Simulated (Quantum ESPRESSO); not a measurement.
# LuAs in Quantum ESPRESSO: the effect of target pressure

The system is LuAs.

```xyz
2
Lattice="0.0000 2.8382 2.8382 2.8382 0.0000 2.8382 2.8382 2.8382 0.0000" Properties=species:S:1:pos:R:3 pbc="T T T"
Lu    2.8382    2.8382    2.8382
As    0.0000    0.0000    0.0000
```

The cell is a database's computed one.

Alike in all runs:

| Quantity | Value |
| --- | --- |
| Program | Quantum ESPRESSO 7.5 |
| Task | relaxation of cell and atoms |
| Functional | PBE |
| Potentials or basis | SSSP 1.3 efficiency PBE |
| Cutoff | 857 eV |
| Density cutoff | 6884 eV |
| k mesh | 8 × 8 × 8 |
| Occupations | fermi-dirac, width 0.05 eV |
| Spin | no spin polarisation |

Each run relaxes the cell or the atoms first.

```tsv
target pressure	relaxed volume (Å³/atom)
0 GPa	?
2 GPa	22.59
5 GPa	21.88
```

Question: What does the run with target pressure 0 GPa give?

Answer: Relaxed volume 23.12 Å³/atom.

Cost: 3 timed runs behind this (PBE cell relaxation; inputs of 2 atoms) took 8 to 9.2 min of wall time each, on one thread of Arm Neoverse V1. Launch command: `OMP_NUM_THREADS=1 pw.x -in pw.in > pw.out`. The hosts were shared, so the times are rough.
